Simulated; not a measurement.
A calculation with the unnamed code. Plane-wave DFT: an element X is put into a periodic supercell of the crystal below and the atoms relax. X is one of the candidates, and is told by the neutral defect's formation energy over the elements (uncorrected), its moments where the run had spin, and its relaxed neighbours, eight at most.

```
cell
1.0
     0.0000    2.6781    2.6781
     2.6781    0.0000    2.6781
     2.6781    2.6781    0.0000
Zn S
1 1
Direct
  0.0000 0.0000 0.0000
  0.2500 0.2500 0.2500
```

| quantity | value |
| --- | --- |
| host atoms in supercell | 32 |
| functional | PBEsol |
| wave cutoff | 420 eV |
| k mesh | 2, 2, 2 |
| k shift | 0.5, 0.5, 0.5 mesh steps |
| gaussian smearing | 0.02 eV |
| start displacement | 0 angstrom |
| electrons started on | no chosen atoms |
| candidate elements | Li, F, Ca, Fe, Y, In |
| found formation energy | -1.457 eV |
| found largest move from host sites | 0.276 angstrom |

```csv
supercell vector,supercell times a (host cell vectors),supercell times b (host cell vectors),supercell times c (host cell vectors)
A,1,1,-3
B,1,1,1
C,1,-3,1
```

```tsv
change element	change kind	change place a (host cell vectors)	change place b (host cell vectors)	change place c (host cell vectors)
X	on Zn	1	0	0
```

| found neighbour element | found neighbour distance (angstrom) |
| --- | --- |
| S | 2.596 |
| S | 2.596 |
| S | 2.596 |
| S | 2.596 |

Task: Which element is X?

Result: Ca.

Caveats: the atoms kept the symmetry of the start, so a distorted state could lie lower; the supercell is small.

Cost: 4 timed runs behind this (inputs of 2 to 32 atoms) took 0.79 to 25 s of wall time each, on 8 threads of Arm Neoverse V2. Of these: PBEsol cell relaxation (2 atoms), 1.5 s; PBEsol single point (32 atoms), 6.4 s; PBEsol relaxation (32 atoms), 25 s. Launch command: `dft run input.yaml --threads 8 --pin off --max-ram 16384MiB --backend cpu --events-out ev --progress --plain --runs-dir out`. This isn't a like-for-like benchmark. The machines were shared, and the program was a development build.
